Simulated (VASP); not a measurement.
# Tm (Im-3m) in VASP: equation of state, part 2 of 2

VASP 6.6.1. The steps go on from the part before.

### 4 Equation of state, PBE, collinear spin, ferromagnetic start, 29.99 Å³/atom (volume scaled by 0.98)

The input, INCAR:

```
PREC     = Accurate       # precision mode
ENCUT    = 520            # plane-wave cutoff, eV
EDIFF    = 1E-7           # SCF threshold, eV
ISMEAR   = -1             # smearing method
SIGMA    = 0.05           # smearing width, eV
LREAL    = False          # projectors in reciprocal space
LASPH    = True           # aspherical terms in the spheres
NELM     = 120            # most SCF steps
ALGO     = Normal         # electronic algorithm
ISIF     = 2              # what is computed and relaxed
LWAVE    = False          # write WAVECAR
LCHARG   = False          # write CHGCAR
ISPIN    = 2              # spin polarisation
MAGMOM   = 2              # initial moments
LORBIT   = 11             # projections on sites
LMAXMIX  = 6              # l up to which the mixer works
GGA      = PE             # functional
NBANDS   = 22             # bands
```

The input, KPOINTS:

```
Automatic mesh
0
Gamma
  10 10 10
```

The input, POSCAR:

```
Tm
1.0
   -1.9573243814      1.9573243814      1.9573243814
    1.9573243814     -1.9573243814      1.9573243814
    1.9573243814      1.9573243814     -1.9573243814
Tm
1
Direct
    0.0000000000      0.0000000000      0.0000000000
```

The run is started by

```bash
cat potpaw_PBE.64/Tm/POTCAR > POTCAR
mpirun -np 1 vasp_std > vasp.out
```

Run time: 93 s. Hardware: 1 thread of Intel Xeon Platinum 8488C (Sapphire Rapids), shared host; peak memory 0.21 GiB.

The run converged. Its results:

```
Free energy                                           : -4.0356 eV
Pressure                                              : 3.6 GPa
Band gap on the k mesh                                : none (metal or under the smearing width)
Net moment                                            : 1.15 μB per cell
Site moments                                          : Tm +1.23 μB
Valence electrons inside the program's atomic spheres : Tm 21.08
```

Caveat: the magnetic or orbital state may not be the lowest; spin-orbit coupling is left out, which moves the levels of the heavy elements.

### 5 Equation of state, PBE, collinear spin, ferromagnetic start, 31.22 Å³/atom (volume scaled by 1.02)

The input, INCAR:

```
SYSTEM = Tm
  PREC = Accurate
  ENCUT = 520
  EDIFF = 1E-7
  ISMEAR = -1
  SIGMA = 0.05
  LREAL = .FALSE.
  LASPH = .TRUE.
  NELM = 120
  ALGO = Normal
  ISIF = 2
  LWAVE = .FALSE.
  LCHARG = .FALSE.
  ISPIN = 2
  MAGMOM = 2
  LORBIT = 11
  LMAXMIX = 6
  GGA = PE
  NBANDS = 22
```

The input, KPOINTS:

```
Automatic mesh
0
G
  10 10 10
  0 0 0
```

The input, POSCAR:

```
Tm
1.0
   -1.9836003273      1.9836003273      1.9836003273
    1.9836003273     -1.9836003273      1.9836003273
    1.9836003273      1.9836003273     -1.9836003273
Tm
1
Direct
    0.0000000000      0.0000000000      0.0000000000
```

The run is started by

```bash
cat potpaw_PBE.64/Tm/POTCAR > POTCAR
mpirun -np 1 vasp_std > vasp.out
```

Wall time 2.1 min (1 thread of Intel Xeon Platinum 8488C (Sapphire Rapids), shared host); peak memory 0.22 GiB.

It converged, with:

* Free energy: -4.0577 eV
* Pressure: 2.2 GPa
* Band gap on the k mesh: none (metal or under the smearing width)
* Net moment: 1.13 μB per cell
* Site moments: Tm +1.22 μB
* Valence electrons inside the program's atomic spheres: Tm 21.05

Caveat: the magnetic or orbital state may not be the lowest; spin-orbit coupling is left out, which moves the levels of the heavy elements.

### 6 Equation of state, PBE, collinear spin, ferromagnetic start, 31.83 Å³/atom (volume scaled by 1.04)

The input, INCAR:

```
ALGO = Normal ; EDIFF = 1E-7
ENCUT = 520 ; GGA = PE
ISIF = 2 ; ISMEAR = -1
ISPIN = 2 ; LASPH = T
LCHARG = F ; LMAXMIX = 6
LORBIT = 11 ; LREAL = F
LWAVE = F ; MAGMOM = 2
NBANDS = 22 ; NELM = 120
PREC = Accurate ; SIGMA = 0.05
```

The input, KPOINTS:

```
k-points
0
Gamma
  10 10 10
```

The input, POSCAR:

```
Tm
1.0
   -1.9964812098      1.9964812098      1.9964812098
    1.9964812098     -1.9964812098      1.9964812098
    1.9964812098      1.9964812098     -1.9964812098
Tm
1
Direct
    0.0000000000      0.0000000000      0.0000000000
```

Potentials or basis: VASP PAW PBE potentials, release 64 (Tm).

The run is started by

```bash
cat potpaw_PBE.64/Tm/POTCAR > POTCAR
mpirun -np 1 vasp_std > vasp.out
```

Run time: 1.7 min. Hardware: 1 thread of Intel Xeon Platinum 8488C (Sapphire Rapids), shared host; peak memory 0.22 GiB.

Results (log left out):

| Property | Result |
| --- | --- |
| Free energy | -4.0653 eV |
| Pressure | 1.8 GPa |
| Band gap on the k mesh | none (metal or under the smearing width) |
| Net moment | 1.12 μB per cell |
| Site moments | Tm +1.22 μB |
| Valence electrons inside the program's atomic spheres | Tm 21.04 |

Caveat: the magnetic or orbital state may not be the lowest; spin-orbit coupling is left out, which moves the levels of the heavy elements.

### 7 Equation of state, PBE, collinear spin, ferromagnetic start, 32.44 Å³/atom (volume scaled by 1.06)

The input, INCAR:

```
SYSTEM = Tm
ALGO = Normal
EDIFF = 1E-7
ENCUT = 520
GGA = PE
ISIF = 2
ISMEAR = -1
ISPIN = 2
LASPH = .True.
LCHARG = .False.
LMAXMIX = 6
LORBIT = 11
LREAL = .False.
LWAVE = .False.
MAGMOM = 2
NBANDS = 22
NELM = 120
PREC = Accurate
SIGMA = 0.05
```

The input, KPOINTS:

```
k-points
0
Gamma
  10 10 10
  0 0 0
```

The input, POSCAR:

```
Tm
1.0
   -2.0091979935      2.0091979935      2.0091979935
    2.0091979935     -2.0091979935      2.0091979935
    2.0091979935      2.0091979935     -2.0091979935
Tm
1
Direct
    0.0000000000      0.0000000000      0.0000000000
```

The run is started by

```bash
cat potpaw_PBE.64/Tm/POTCAR > POTCAR
mpirun -np 1 vasp_std > vasp.out
```

Wall time 2.6 min (1 thread of Intel Xeon Platinum 8488C (Sapphire Rapids), shared host); peak memory 0.22 GiB.

It converged, with:

| Item | Value |
| --- | --- |
| Free energy | -4.0709 eV |
| Pressure | 1.0 GPa |
| Band gap on the k mesh | none (metal or under the smearing width) |
| Net moment | 1.12 μB per cell |
| Site moments | Tm +1.21 μB |
| Valence electrons inside the program's atomic spheres | Tm 21.03 |

Caveat: the magnetic or orbital state may not be the lowest; spin-orbit coupling is left out, which moves the levels of the heavy elements.

### 8 Equation of state, PBE, collinear spin, ferromagnetic start

No new run: the results of the series are fitted here.

What came out:

- Equilibrium volume: 34.13 Å³/atom (rough: see the caveat)
- Bulk modulus: 22 GPa (rough)

Energy against volume, from the lowest point:
```
volume (Å³/atom)  energy (meV/atom)
          28.771              68.11
          29.383              50.24
          29.995              35.31
          30.607              23.02
          31.219              13.18
          31.831               5.55
          32.444               0.00
```

Caveat: the magnetic or orbital state may not be the lowest; the minimum lies near or beyond the end of the volumes run; spin-orbit coupling is left out, which moves the levels of the heavy elements. The state reached can hang on the start; a lower one may exist.
